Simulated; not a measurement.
## SiS$_{2}$: pressure against volume

SiS$_{2}$, I-42d, a = 5.554 Å, c = 8.697 Å. The structure is a COD entry; whether it is the stable form wasn't checked. The program: r2SCAN, PAW, 500 eV, Γ-centred 6×6×6 mesh on 6 atoms, Gaussian smearing 0.02 eV; no spin polarisation. Shape and atoms are relaxed at each volume; pressure is positive in compression.

| V (Å³/atom) | P (GPa) |
| --- | --- |
| 21.013 | 2.00 |
| 21.684 | 0.97 |
| 22.355 | -0.01 |
| 23.025 | -0.80 |
| 23.696 | ? |

Q: Take V0 = 22.355 Å³/atom, count pressures from its P0 = -0.01 GPa, fit the third-order Birch–Murnaghan form to the other rows, and predict the missing pressure.

A: With the Eulerian strain f = ½[(V0/V)^(2/3) − 1] and y = (P − P0)/[3f(1 + 2f)^(5/2)], the form is the line y = B0 + 1.5 B0 (B0′ − 4) f. Rows (f, y): 0.02107, 28.7; 0.01026, 30.3; -0.00975, 28.4. Means f = 0.007193, y = 29.133; Σ(Δf)² = 0.0004890, ΣΔfΔy = 0.009990; the slope is their ratio. y = 28.99 + 20.43 f GPa, so B0 = 29.0 GPa and B0′ = 4 + 2 × (20.43)/(3 × 28.99) = 4.47. At V = 23.696, f = -0.01905, y = 28.60 and P = -1.49 GPa. The run gave -1.47 GPa, so the fit is 0.02 GPa too low, within the rms miss on the fitted rows (0.04 GPa). The form still works here, 33 % of the fitted range beyond its end.

Wall time of the runs with 6 atoms in the input, where recorded: r2SCAN fixed-volume relaxation (4 runs), 41 to 66 s each; r2SCAN cell relaxation, 63 s. They ran on 2 threads of Arm Neoverse V1. The times give a sense of scale, and aren't a controlled comparison. The hosts were shared with other jobs. The program was a development build.
